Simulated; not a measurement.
FeAsS, a database entry at a rescaled volume

```
Fe As S
1.0
     5.80419    0.00000    0.00000
     0.00000    5.72983    0.00000
    -2.20890    0.00000    5.41519
Fe As S
4 4 4
Cartesian
  0.9404 0.0000 1.5650
  2.6549 0.0000 3.8502
  -0.1423 2.8764 4.2618
  3.7375 2.8535 1.1534
  0.0920 2.1258 1.9657
  3.5033 3.6041 3.4495
  -1.0066 0.7391 4.6733
  4.6019 4.9907 0.7419
  1.6217 3.6098 0.9477
  1.9736 2.1200 4.4675
  0.4998 4.9792 3.6553
  3.0955 0.7506 1.7599
```

Single point with PBE, no spin polarisation. Cutoff 420 eV, PAW datasets, 4×3×4 (shifted by 0, 0.5, 0 steps) k mesh, fermi-dirac filling (width 0.1 eV).

Problem. Which orbitals make up the band edges?

Solution. Within 0.7 eV of the edges, the states project mainly on Fe d (82 %) below the gap and on Fe d (67 %) and S p (21 %) above it.

Problem. Where is the largest force?

Solution. The largest is on Fe1 (and as large on other atoms): 1.56 eV/Å, components (1.29, -0.69, 0.54). It makes 72° with the line to a nearest neighbour, S11 at 2.26 Å.

Problem. How is the charge shared?

Solution. Bader charges in e: Fe +0.47, As +0.12, S -0.59. In the mean Fe gives up most and S takes most.

Problem. What do density and ELF say about some of the short contacts?

Solution. Fe–S at 2.26 Å: least valence density 0.57 e/Å³ and ELF 0.23 there. Fe–As at 2.32 Å: least valence density 0.56 e/Å³ and ELF 0.42 there. As–S at 2.35 Å: least valence density 0.62 e/Å³ and ELF 0.70 there, a shared, covalent-like contact. Both are smooth PAW fields, read partly inside the augmentation spheres.

Problem. What is the formation energy?

Solution. -0.41 eV an atom against the elements' usual phases (free molecules for gases, crystals otherwise, with no correction for O₂ or N₂), so it is bound against them; other compounds may still compete. Relaxing would lower it.

Problem. What does the stress say?

Solution. The pressure is -4.4 GPa (compression positive), so with the atoms held at these fractions the cell would first shrink; the forces are large, so a full relaxation may end otherwise. The principal stresses -5.1, -4.4, -3.8 GPa differ, so its shape would change too.

Problem. Metal or insulator? Give the gap.

Solution. The gap on the k mesh is 0.34 eV; the mesh may miss the band edges, so the true gap of this level can be smaller.

Origin: a database entry at a rescaled volume. Caveats: no spin polarisation, so a magnetic state may lie lower; an odd or shifted mesh can miss the band edges, so this level's true gap may be smaller; atoms or cell far from equilibrium.

The run behind this (12 atoms in its input) took 2.9 min of wall time on one thread (processor not recorded). The program was a development build.
